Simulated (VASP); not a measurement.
Crystal: LaAl3.

```
La Al
1.0
     6.69458    0.00000    0.00000
    -3.34729    5.79767    0.00000
     0.00000    0.00000    4.62248
La Al
2 6
Direct
  0.66667 0.33333 0.75000
  0.33333 0.66667 0.25000
  0.13554 0.27107 0.75000
  0.86446 0.13554 0.25000
  0.27107 0.13554 0.25000
  0.72893 0.86446 0.75000
  0.13554 0.86446 0.75000
  0.86446 0.72893 0.25000
```

The cell comes from a database or a generator and needn't be the stable form of this composition.

| Property | Result |
| --- | --- |
| Program | VASP 6.6.1 |
| Task | single point |
| Functional | PBE |
| Potentials or basis | VASP PAW PBE potentials, release 64 (La, Al) |
| Cutoff | 520 eV |
| k mesh | 5 × 5 × 6 |
| Occupations | fermi-dirac, width 0.05 eV |
| Spin | no spin polarisation |

On this cell: pressure 0.3 GPa; largest force 0.226 eV/Å; band gap on the k mesh none (metal or under the smearing width).

The same run follows on a disturbed copy (atoms moved at random, drawn with an rms of 0.05 Å):

```
La Al
1.0
     6.69458    0.00000    0.00000
    -3.34729    5.79767    0.00000
     0.00000    0.00000    4.62248
La Al
2 6
Direct
  0.66252 0.33046 0.74072
  0.32474 0.66314 0.25499
  0.14055 0.26945 0.74310
  0.86773 0.13075 0.24629
  0.27126 0.13261 0.24701
  0.73025 0.86620 0.74799
  0.13265 0.86133 0.75169
  0.86408 0.73169 0.25039
```

Question: What does the disturbed cell give?

Answer: The energy (extrapolated to zero smearing) moves by +6.5 meV/atom; pressure 0.6 GPa; largest force 0.525 eV/Å; band gap on the k mesh none (metal or under the smearing width).

Forces on the atoms (eV/Å):
```
La   0.213  0.060  0.236
La   0.316  0.067 -0.247
Al  -0.182  0.232  0.147
Al  -0.445  0.276 -0.035
Al   0.199  0.148 -0.036
Al  -0.307 -0.209  0.041
Al   0.193 -0.119 -0.035
Al   0.013 -0.455 -0.070
```

Stress tensor (GPa, compression positive):
```
 0.33 -0.36  0.01
-0.36  0.45 -0.02
 0.01 -0.02  1.00
```

Cost: of two timed runs behind this (PBE single point; inputs of 8 atoms), the shorter took 2.7 min of wall time and the longer 12 min, on one MPI rank of AMD EPYC 7R13 (Zen 3). Launch command: `mpirun -np 1 vasp_std > vasp.out`. The hosts were shared with other jobs, which can slow a run.
